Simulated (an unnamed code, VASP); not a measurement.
# Cross-check of Si54C53 (V_C2) between VASP and the unnamed code

One calculation is typed for both programs; each brings its own data sets. How far apart do they land? The cell is taken from a series of runs on this material, whose earlier steps may have relaxed, scaled, displaced or heated it; both programs get it as it stands.

Method: plane waves, with VASP 6.6.1 beside it; PBEsol, in the unnamed code.

### Step 1. The starting structure

The cell holds 107 atoms: 54 Si and 53 C. Its edges and angles: a = 9.236 Å, b = 9.236 Å, c = 15.108 Å, α = 90.0°, β = 90.0°, γ = 120.0°. It derives from SiC (SiC (P6_3mc)). Nearest the centre at fractional (0.667, 0.667, 0.374): Si32 at 1.70 Å, Si50 at 1.77 Å, Si26 at 1.80 Å, Si53 at 1.84 Å, C98 at 2.98 Å, C92 at 3.02 Å, C105 at 3.03 Å, C68 at 3.03 Å. The cell carries charge −1.

### Step 2. The unnamed code: single point, PBEsol

The unnamed code runs on its PAW soft_1 files.

A single point takes one fixed geometry, so differences don't come from the geometry; what else differs is listed under the comparison.

input.yaml

```yaml
crystal:
  checkpoint: "../qm1_M1.relax.run"
  host: checkpoint
total_charge: -1
basis:
  ecutwfc: 420
  xc_grid: 2
hamiltonian:
  xc: pbesol
  pseudopotentials: { kind: paw, paw: { folder: soft_1 }, xc_functional: pbe }
kpoints:
  mp_grid: { grid: [2, 2, 2], shift: [0.5, 0.5, 0.5] }
magnetization:
  spin_polarized: true
  initial_magnetization: 1
  spin_locking: { lock_magnetization: hard }
scf:
  occupations: { method: fermi_dirac, width: 0.01 }
  max_iter: 80
output:
  forces: true
  eigenvalues: true
  charged_corrections:
    epsilon: [7.09, 7.09, 7.35]
    static_epsilon: [10.43, 10.43, 10.95]
    defect_position: [0.666667, 0.666667, 0.374367]
  eigenstates: { localisation: true }
  populations: true
  efg: {}
checkpoint:
  write: "../qm1_M1.pbesol.run"
  compress: false
  write_wavefunctions: false
  write_every: 100000
```

On the command line:

```console
$ dft run input.yaml --threads 8 --pin off --max-ram 15073MiB --backend cpu --events-out ev --progress --plain --runs-dir out
```

Numbers of over 12 decimals in the logs are rounded to 6 here.

What it wrote:

```text
crystal.checkpoint: the structure is that of <dir>, a `relax` run, at its step 20: its result, under r2scan at a charge of -1 e; 107 atoms read, 0 with a starting moment; this deck's functional is pbesol; no density is read with it (checkpoint.read); crystal.structure_sha256 for this input is
Engine: dft, aarch64-unknown-linux-gnu
Pseudopotentials: kind: paw
Pseudopotential: Si, paw, valence charge 4, recommended cutoff 420 eV (normal), soft_1/Si.paw
Pseudopotential: C, paw, valence charge 4, recommended cutoff 420 eV (normal), soft_1/C.paw
Functional definition: PBEsol
  exchange = pbesol_x
  correlation = pbesol_c
Crystal: 107 atoms, lattice volume = 1116.095 Å³
Basis set: ecut = 420 eV, 21747 PW (Γ), exchange–correlation on 128×128×216 points (8 copies of the dense FFT grid, shifted against one another)
Bands: 322, of which v1, the nominal top of the filled ones, is band 215 counted from 1 (214 counted from 0)
Symmetry: 1 space group operations
Space group: P1 (ITA 1), of the structure as read, at distance tolerance 1.0e-4 Å
Magnetic group: BNS 1.1 (UNI 1), of the structure as read, at distance tolerance 1.0e-4 Å
k-points: 4 of 8 (time reversal used)
Non-local potential: Si, projectors of the file, l = 0: 2, l = 1: 2, l = 2: 1
Non-local potential: C, projectors of the file, l = 0: 2, l = 1: 2, l = 2: 1
PAW form: soft (Blöchl's): semilocal exchange-correlation on the pseudo side does not see the compensation charge
PAW frozen core: Si, regenerated for the run's functional, and the local potential with it (the file was generated under x = pbe(κ = 0.804, μ = 0.219515), c = pbe(β = 0.066725))
PAW frozen core: C, regenerated for the run's functional, and the local potential with it (the file was generated under x = pbe(κ = 0.804, μ = 0.219515), c = pbe(β = 0.066725))
PAW one-centre angular grid: Si, 110 points (default); XC on 64 Gauss nodes
PAW one-centre angular grid: C, 110 points (default); XC on 64 Gauss nodes
Initial density: superposition of atomic densities (chi_scale 0.1, normalization cell)
Starting moments: Σ|m| = 1 μB on 107 of 107 sites
Initial wavefunctions: pseudopotential atomic-orbital guess
Functional: x = pbesol(κ = 0.804, μ = 0.123457), c = pbesol(β = 0.046)
SCF iter   1: F=—  HF=-46738.080185 eV  |F-HF|=—  |Δ(HF+E_count)|=         —  Δρ=7.18e-2 (↑7.14e-2 ↓7.18e-2)  dr2=2.83e2  dr2_m=3.70e-2  M=1.000 μB ∫|m|=1.001 μB  β_m=0.30  ethr=3.10e-3  ⟨swp⟩=6.0  Hψ=11864  notcnv=0  defer=603
preconditioner: auto → Resta (q_TF=auto, 2.326 Å⁻¹)  ε∞=4.3  [insulator: Δε(μ)=0.299 eV  Ē_g=12.700 eV  σ=0.010 eV  W_gap=1.00  n_scr=244 (ndim 8)  ℏωp=23.0 eV  f_vac=0.000  D(μ)=0.00/eV (n_scr^D=0)  ε∞_Penn≈4.3]
spin=Collinear: Resta preconditioning applied to the charge; magnetization (m = ρ↑ − ρ↓) channel mixes plain (no charge-response kernel on spin).
SCF iter   2: F=—  HF=-46674.601858 eV  |F-HF|=—  |Δ(HF+E_count)|=    6.35e1  Δρ=4.00e-2 (↑3.97e-2 ↓4.00e-2)  dr2=8.49e1  dr2_m=2.12e-2  M=1.000 μB ∫|m|=1.004 μB  β_m=0.47  ethr=3.10e-3  ⟨swp⟩=3.0  Hψ=4752  notcnv=0  defer=812
SCF iter   3: F=—  HF=-46648.725760 eV  |F-HF|=—  |Δ(HF+E_count)|=    2.59e1  Δρ=1.07e-2 (↑1.07e-2 ↓1.07e-2)  dr2=3.13e0  dr2_m=2.50e-3  M=1.000 μB ∫|m|=1.024 μB  β_m=0.72  ethr=3.10e-3  ⟨swp⟩=3.0  Hψ=4752  notcnv=0  defer=809
SCF iter   4: F=—  HF=-46648.038952 eV  |F-HF|=—  |Δ(HF+E_count)|=   6.87e-1  Δρ=1.25e-3 (↑1.24e-3 ↓1.25e-3)  dr2=5.84e-2  dr2_m=3.94e-5  M=1.000 μB ∫|m|=1.050 μB  β_m=0.81  ethr=7.29e-4  ⟨swp⟩=2.0  Hψ=2417  notcnv=0  defer=809
SCF iter   5: F=—  HF=-46648.048979 eV  |F-HF|=—  |Δ(HF+E_count)|=   1.00e-2  Δρ=3.46e-4 (↑3.46e-4 ↓3.46e-4)  dr2=4.70e-3  dr2_m=1.48e-5  M=1.000 μB ∫|m|=1.052 μB  β_m=0.87  ethr=1.36e-5  ⟨swp⟩=3.0  Hψ=3159  notcnv=0  defer=809
SCF iter   6: F=—  HF=-46648.050199 eV  |F-HF|=—  |Δ(HF+E_count)|=   1.22e-3  Δρ=1.40e-4 (↑1.40e-4 ↓1.40e-4)  dr2=1.20e-3  dr2_m=1.34e-6  M=1.000 μB ∫|m|=1.052 μB  β_m=0.85  ethr=1.10e-6  ⟨swp⟩=2.1  Hψ=3431  notcnv=0  defer=809
SCF iter   7: F=—  HF=-46648.050186 eV  |F-HF|=—  |Δ(HF+E_count)|=   1.32e-5  Δρ=3.10e-5 (↑3.08e-5 ↓3.10e-5)  dr2=7.53e-5  dr2_m=1.23e-7  M=1.000 μB ∫|m|=1.053 μB  β_m=0.83  ethr=2.80e-7  ⟨swp⟩=2.0  Hψ=3075  notcnv=0  defer=809
SCF iter   8: F=—  HF=-46648.050746 eV  |F-HF|=—  |Δ(HF+E_count)|=   5.60e-4  Δρ=8.46e-6 (↑8.28e-6 ↓8.46e-6)  dr2=5.15e-6  dr2_m=2.12e-8  M=1.000 μB ∫|m|=1.053 μB  β_m=0.81  ethr=1.75e-8  ⟨swp⟩=2.4  Hψ=3734  notcnv=0  defer=809
SCF iter   9: F=—  HF=-46648.050746 eV  |F-HF|=—  |Δ(HF+E_count)|=   1.52e-7  Δρ=2.53e-6 (↑2.42e-6 ↓2.53e-6)  dr2=3.28e-7  dr2_m=1.69e-9  M=1.000 μB ∫|m|=1.053 μB  β_m=0.85  ethr=1.20e-9  ⟨swp⟩=2.0  Hψ=3242  notcnv=0  defer=809
[...]
k-point 3 ↓: bands = [... 211 lower, 9.1041, 9.2726, 10.7917, 11.4931, 11.6075, 11.7184, 11.8808, 12.1831, ... 103 higher]
--- Löwdin populations: 107 sites ---
  site symbol       q [e]    m [muB]
     0     Si      3.0066     0.0006
     1     Si      2.9919     0.0069
     2     Si      3.0202     0.0015
     3     Si      3.0209     0.0010
     4     Si      3.0111     0.0013
     5     Si      3.0203     0.0007
     6      C      4.9285    -0.0000
     7      C      4.9182     0.0288
     8      C      4.9146    -0.0001
     9      C      4.9172     0.0003
    10      C      4.9177     0.0010
    11      C      4.9167    -0.0000
    12     Si      3.0069     0.0005
    13     Si      3.0065     0.0009
    14     Si      3.0206     0.0018
    15     Si      3.0198     0.0016
    16     Si      3.0217     0.0002
    17     Si      3.0201     0.0005
    18      C      4.9277     0.0006
    19      C      4.9273     0.0002
    20      C      4.9145     0.0003
    21      C      4.9147     0.0008
    22      C      4.9195     0.0019
    23      C      4.9166     0.0002
[...]
99     Si      3.0186     0.0036
   100     Si      3.4479     0.1705
   101     Si      3.0185     0.0006
   102      C      4.9285     0.0013
   103      C      4.9160     0.0002
   104      C      4.8887     0.0380
   105      C      4.9056     0.0036
   106      C      4.9182     0.0005
  spilling = 0.009843 (of n_electrons = 429.000000)
```

It took 5 min on 8 threads of Arm Neoverse N1, shared host; peak memory 11 GiB.

In the SCF lines HF is the Harris–Foulkes energy and dr2 the Hartree energy of the density residual, in eV; the loop may stop once dr2 is under the threshold and the program's other checks hold. Hψ counts applications of the Hamiltonian.

### Step 3. VASP: single point, PBEsol

The same cell, functional, mesh and smearing now go to VASP, with its own data sets.

Lines of VASP's logs that name or quote its potential files are left out.

INCAR

```
SYSTEM = Si54C53
PREC = Accurate
ENCUT = 520
EDIFF = 1E-06
NELM = 200
ISMEAR = -1
SIGMA = 0.01
LREAL = Auto
ALGO = Normal
GGA = PS
NELECT = 429
NBANDS = 296
ISPIN = 2
MAGMOM = 0 0 0 0 0 0 0 0 0 0 -0 0 0 0 0 0.01 0 0 0 0 0 0 0 0 0 0.02 0 0 0 0 0 0.02 0 0 0 0 0 0 0 0 0 0 0 0 0 0 0 0 0 0.05 0 0 0.04 0 -0 0.02 -0 -0 0 -0 0 0 0 0 0 0 -0 0 0 0 0 0.01 0 -0 0.01 0 0 0 0 0.02 0 0 0.02 0 0 0.01 0 0.01 0.01 0 0 0.01 -0 0 0 -0 0 0 -0 0 0 0 0 0 0.03 0 0
LORBIT = 11
LWAVE = .FALSE.
LCHARG = .FALSE.
ISIF = 2
ISYM = 0
NUPDOWN = 1
LASPH = .TRUE.
GGA_COMPAT = .FALSE.
KPAR = 4
```

POSCAR

```
Si54C53
1.0
    9.2359949282      0.0000000000      0.0000000000
   -4.6179974641      7.9986062370      0.0000000000
    0.0000000000      0.0000000000     15.1078644027
Si C
54 53
Direct
    0.1116965390      0.2212371271      0.8326660021
    0.2204035615      0.1104291137      0.3333620598
[... 2 atom lines left out ...]
    0.0034157665      0.0028351169      0.5005824516
[... 2 atom lines left out ...]
    0.2161781163      0.4425064305      0.3334360115
[... 5 atom lines left out ...]
    0.2209180866      0.7777192425      0.3334962381
[... 1 atom line left out ...]
    0.1073215683      0.8864928281      0.1682456252
    0.0026780975      0.6688280368      0.5002915298
[... 2 atom lines left out ...]
    0.5536806207      0.1105217349      0.3328541924
[... 1 atom line left out ...]
    0.4420471272      0.2202413975      0.1664650581
[... 3 atom lines left out ...]
    0.5401374641      0.4584065884      0.3307526640
    0.5572623270      0.4455809213      0.6654738455
    0.4413860752      0.5534244957      0.1646595499
    0.3345163604      0.3348353172      0.4991420471
[... 2 atom lines left out ...]
    0.5565455767      0.7513576433      0.3292762444
    0.5581527473      0.7771077682      0.6648842096
    0.4426229014      0.8871545661      0.1669037751
    0.3361010077      0.6667953545      0.4985506312
[... 2 atom lines left out ...]
    0.8856983253      0.1095336244      0.3336176229
[... 2 atom lines left out ...]
    0.6674180752      0.9984733469      0.4978637736
[... 2 atom lines left out ...]
    0.8838340446      0.4476152377      0.3334009613
[... 1 atom line left out ...]
    0.7744825369      0.5550233116      0.1674309641
    0.6663399221      0.3357825522      0.4983094666
[... 2 atom lines left out ...]
    0.8775358699      0.7831811126      0.3401626173
    0.8924144524      0.7792497815      0.6676084366
    0.7753126862      0.8867885970      0.1668046399
    0.6804503235      0.6719608364      0.4961197519
[... 2 atom lines left out ...]
    0.0028830719      0.0063311950      0.3760540655
[... 1 atom line left out ...]
    0.2196862689      0.1096569578      0.2081748534
[... 3 atom lines left out ...]
    0.9930544525      0.3335392246      0.3741732488
[... 1 atom line left out ...]
    0.2191795714      0.4431362377      0.2078452335
    0.2226165219      0.4447105810      0.5414549218
[... 2 atom lines left out ...]
    0.9965406396      0.6693535033      0.3754300533
[... 11 atom lines left out ...]
    0.3229554854      0.3285072972      0.3746277165
[... 1 atom line left out ...]
    0.5506201498      0.4415600624      0.2054642580
    0.5571540523      0.4461373870      0.5411864784
[... 2 atom lines left out ...]
    0.3313745937      0.6646177200      0.3741654712
[... 1 atom line left out ...]
    0.5521524668      0.7751104857      0.2048702376
    0.5590729687      0.7773579812      0.5398672109
[... 2 atom lines left out ...]
    0.6634242424      0.9916466184      0.3733823125
[... 1 atom line left out ...]
    0.8865493095      0.1098071876      0.2081565954
    0.8897610761      0.1116712701      0.5417224757
[... 2 atom lines left out ...]
    0.6613278065      0.3415952445      0.3733997443
[... 1 atom line left out ...]
    0.8861752607      0.4444199867      0.2081856502
    0.8892393815      0.4454687219      0.5416591224
[... 3 atom lines left out ...]
    0.8845927293      0.7761984439      0.2104106749
    0.8977207880      0.7826927320      0.5451806964
    0.7772013547      0.8879440991      0.0413574226
```

KPOINTS

```
Points of the shifted mesh
8
Reciprocal
 0.2500000000  0.2500000000  0.2500000000 1
 0.2500000000  0.2500000000  0.7500000000 1
 0.2500000000  0.7500000000  0.2500000000 1
 0.2500000000  0.7500000000  0.7500000000 1
 0.7500000000  0.2500000000  0.2500000000 1
 0.7500000000  0.2500000000  0.7500000000 1
 0.7500000000  0.7500000000  0.2500000000 1
 0.7500000000  0.7500000000  0.7500000000 1
```

The projector-augmented-wave data sets are Si and C (PBE family, release 64).

On the command line:

```console
$ mpirun -np 8 vasp_std
```

What it wrote:

```text
[banner, memory and clock lines left out]
running    8 mpi-ranks, on    1 nodes
[...]
|                                                                             |
|           W    W    AA    RRRRR   N    N  II  N    N   GGGG   !!!           |
|           W    W   A  A   R    R  NN   N  II  NN   N  G    G  !!!           |
|           W    W  A    A  R    R  N N  N  II  N N  N  G       !!!           |
|           W WW W  AAAAAA  RRRRR   N  N N  II  N  N N  G  GGG   !            |
|           WW  WW  A    A  R   R   N   NN  II  N   NN  G    G                |
|           W    W  A    A  R    R  N    N  II  N    N   GGGG   !!!           |
|                                                                             |
|     For optimal performance we recommend to set                             |
|       NCORE = 2 up to number-of-cores-per-socket                            |
|     NCORE specifies how many cores store one orbital (NPAR=cpu/NCORE).      |
|     This setting can greatly improve the performance of VASP for DFT.       |
[...]
DAV:   5    -0.931066751158E+03   -0.90135E-01   -0.89999E-01 11576   0.149E+00BRMIX: very serious problems
 the old and the new charge density differ
 old charge density:   428.00000 new  429.00000
BRMIX: very serious problems
 the old and the new charge density differ
 old charge density:   428.00000 new  429.00000
BRMIX: very serious problems
 the old and the new charge density differ
 old charge density:   428.00000 new  429.00000
BRMIX: very serious problems
 the old and the new charge density differ
 old charge density:   428.00000 new  429.00000
    0.636E+01
DAV:   6    -0.839266663750E+03    0.91800E+02   -0.28941E+02 11072   0.219E+01    0.288E+01
DAV:   7    -0.836344654318E+03    0.29220E+01   -0.27123E+01 11864   0.700E+00    0.119E+01
DAV:   8    -0.835688509889E+03    0.65614E+00   -0.19002E+00 11024   0.197E+00    0.380E+00
DAV:   9    -0.835602093798E+03    0.86416E-01   -0.21528E-01 11176   0.761E-01    0.918E-01
[...]
DAV:  16    -0.835604833428E+03   -0.27619E-05   -0.11443E-06  6216   0.208E-03    0.425E-03
DAV:  17    -0.835604834637E+03   -0.12093E-05   -0.84946E-07  5968   0.152E-03    0.230E-03
DAV:  18    -0.835604834569E+03    0.68016E-07   -0.15825E-07  5872   0.800E-04
   1 F= -.83560483E+03 E0= -.83560483E+03  d E =-.186786E-07  mag=     0.9994
```

Parts of OUTCAR (step 3):

```text
  FREE ENERGIE OF THE ION-ELECTRON SYSTEM (eV)
  ---------------------------------------------------
  free  energy   TOTEN  =      -835.6048345693 eV

  energy  without entropy=     -835.6048345506  energy(sigma->0) =     -835.60483456

 magnetization (x)
# of ion       s       p       d       tot
------------------------------------------
    1        0.000   0.000   0.000   0.000
    2        0.001   0.004   0.000   0.006
    3       -0.000   0.000   0.000   0.000
    4        0.000   0.000   0.000   0.000
    5       -0.000  -0.000   0.000  -0.000
    6        0.000   0.000   0.000   0.000
    7        0.000   0.000   0.000   0.000
    8        0.001  -0.000   0.000   0.001
    9        0.000   0.001   0.000   0.001
   10        0.000   0.000   0.000   0.001
   11       -0.000  -0.000   0.000  -0.000
   12       -0.000   0.000   0.000   0.000
   13        0.000   0.000   0.000   0.001
[...]
--------------------------------------------------
tot          0.098   0.296   0.000   0.395
```

The cell is charged against a uniform background.

The run ends at a pressure of 1.58 GPa, with forces up to 0.36 eV/Å.

### Step 4. Differences

Known differences besides the potentials themselves: VASP starts from the moments at which the unnamed code ended; the cutoff is 420 eV in the unnamed code and 520 eV in VASP (PREC = Accurate, projectors in real space); the unnamed code makes its cores anew for this functional, VASP keeps those of its PBE data sets; site moments are counted in spheres of each program's own size. Total energies have different zeros and are not compared.

Both answers:

| quantity | unnamed code | VASP | difference |
| --- | --- | --- | --- |
| total moment, fixed by the input (μB) | 1.00 | 1.00 | 0.00 |
| moment on Si50 (μB) | 0.05 | 0.09 | -0.04 |
| moment on Si53 (μB) | 0.04 | 0.06 | -0.03 |

Forces on 8 of the 107 atoms, those with the largest forces and the largest differences (eV/Å; atoms numbered as in POSCAR):

| atom | unnamed code x, y, z | VASP x, y, z |
| --- | --- | --- |
| Si2 | 0.135, -0.105, -0.148 | 0.136, -0.105, -0.150 |
| Si8 | -0.137, 0.080, -0.051 | -0.137, 0.075, -0.053 |
| Si26 | 0.193, -0.018, -0.139 | 0.200, -0.014, -0.137 |
| Si32 | -0.220, 0.122, -0.060 | -0.211, 0.127, -0.051 |
| Si50 | 0.202, -0.213, -0.223 | 0.192, -0.215, -0.221 |
| Si53 | -0.078, -0.078, 0.153 | -0.078, -0.079, 0.142 |
| C68 | 0.008, 0.013, -0.030 | 0.001, 0.003, -0.026 |
| C92 | 0.148, -0.169, -0.042 | 0.144, -0.176, -0.045 |

The forces differ by 3.3 meV/Å r.m.s., which is 5.9 % of the r.m.s. force of 0.056 eV/Å (both taken over all components). The cell carries a charge of -1 e against a uniform background, so its pressure also hangs on how the neutralising background is counted, and in a defect's cell a gap may be the spacing between its levels.

### Step 5. Outcome

| Property | Result |
| --- | --- |
| r.m.s. force difference (single point, PBEsol) | 3.3 meV/Å |

What this shows: The r.m.s. force difference is 3.3 meV/Å (single point, PBEsol), within the 12 meV/Å picked in this series as the mark of a large difference. Such differences can come from data sets, numerical settings and the points named under the comparisons, not from the functional's error against experiment.

[Lines on the potential files, build, host, timing and source positions are cut from VASP's logs without a mark.]

[Logs are printed without paths, hosts, clocks, repeated set-up lines and the standing remarks that a program may print on its own settings, such as how far it seeks lower states.]

[Hosts, paths, dates, database ids (printed as entryN), source tags and the programs' standing remarks are cut or masked in the printed files.]

[VASP runs that did not converge can be left out without a line of their own.]
